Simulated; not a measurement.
This script for a relaxation driven by ASE of Br, space group Immm with the Python package of the program (0.2.0) holds a mistake.

`br_ase_relax.py`
```python
"""ASE drives the relaxation of Br."""

import warnings

import dft as az
from ase import Atoms
from ase.calculators.calculator import Calculator, all_changes
from ase.filters import FrechetCellFilter
from ase.optimize import BFGSLineSearch
from ase.units import GPa
import numpy as np


class DftEngine(Calculator):
    implemented_properties = ["energy", "free_energy", "forces", "stress"]

    def calculate(self, atoms=None, properties=("energy",), system_changes=all_changes):
        super().calculate(atoms, properties, system_changes)
        bare = self.atoms.copy()
        bare.set_constraint()
        bare.set_momenta(None)
        job = (
            az.Crystal.from_ase(bare).calculation()
            .basis(550)
            .functional("r2SCAN")
            .kpoints(9, 9, 9)
            .occupations(az.OccupationsMethod.FERMI_DIRAC)
            .forces()
            .stress()
        )
        report = job.run(threads=1, pin="off").report()
        self.results["free_energy"] = report["lagrangian_ev"]
        self.results["energy"] = report.get("lagrangian_sigma0_ev", report["lagrangian_ev"])
        self.results["forces"] = np.array(report["forces_ev_ang"])
        s = -np.array(report["stress_gpa"]) * GPa  # ASE counts tension as positive
        self.results["stress"] = s[[0, 1, 2, 1, 0, 0], [0, 1, 2, 2, 2, 1]]

warnings.simplefilter("ignore")
atoms = Atoms(
    ["Br"],
    cell=[(-1.2867684, 1.7199972, 3.57799116), (1.2867684, -1.7199972, 3.57799116), (1.2867684, 1.7199972, -3.57799116)],
    scaled_positions=[
        (0.0, 0.0, 0.0),
    ],
    pbc=True,
)
atoms.rattle(0.07, seed=99)
atoms.calc = DftEngine()
before = atoms.get_potential_energy(), atoms.get_volume()
target = FrechetCellFilter(atoms)
optimiser = BFGSLineSearch(target, logfile=None)


def tell():
    fmax = np.linalg.norm(target.get_forces(), axis=1).max()
    print(f"step {optimiser.nsteps:2d}  E = {atoms.get_potential_energy():.5f} eV  fmax = {fmax:.4f}  V = {atoms.get_volume():.3f} A^3")


optimiser.attach(tell)
met = optimiser.run(fmax=0.02, steps=15)
print("threshold met:", bool(met), " energy gained:", round(before[0] - atoms.get_potential_energy(), 5), "eV")
print("cell lengths and angles:", np.round(atoms.cell.cellpar(), 3))
print(np.round(atoms.get_scaled_positions(), 4))
```

```console
$ python br_ase_relax.py
Traceback (most recent call last):
  File "br_ase_relax.py", line 49, in <module>
    before = atoms.get_potential_energy(), atoms.get_volume()
             ~~~~~~~~~~~~~~~~~~~~~~~~~~^^
  ...
  File "br_ase_relax.py", line 31, in calculate
    report = job.run(threads=1, pin="off").report()
TypeError: 'dict' object is not callable
```
(Library frames cut from the traceback.)

What is wrong, and how is it mended?

The fault: report is a dict, not a method. The change:

```diff
--- before
+++ after
@@ -30,3 +30,3 @@
         )
-        report = job.run(threads=1, pin="off").report()
+        report = job.run(threads=1, pin="off").report
         self.results["free_energy"] = report["lagrangian_ev"]
```

With that change:

```console
$ python br_ase_relax.py
step  0  E = -2792.71307 eV  fmax = 0.7619  V = 31.676 A^3
step  1  E = -2792.72087 eV  fmax = 0.2046  V = 32.116 A^3
step  2  E = -2792.73317 eV  fmax = 0.1051  V = 30.133 A^3
step  3  E = -2792.73167 eV  fmax = 0.0363  V = 30.764 A^3
step  4  E = -2792.73255 eV  fmax = 0.0197  V = 30.685 A^3
threshold met: True  energy gained: 0.01948 eV
cell lengths and angles: [  4.157   4.157   4.157 143.101 134.037  60.342]
[[0.0446 0.9989 0.038 ]]
```

Total energies depend on the potentials; only differences at equal settings carry meaning. A total without «per atom» is that of the whole cell that was run. The cell holds an odd number of electrons and is run without spin, so a magnetic state may lie lower. The mesh is modest for a metal, so energies can be off by several to tens of meV an atom and pressures by half a GPa or more; differences at equal mesh fare better. This isn't the structure that Br takes at ambient conditions. Hardware and time: 59 s on 1 thread of Arm Neoverse V1, on a shared host, peak memory 0.65 GiB.
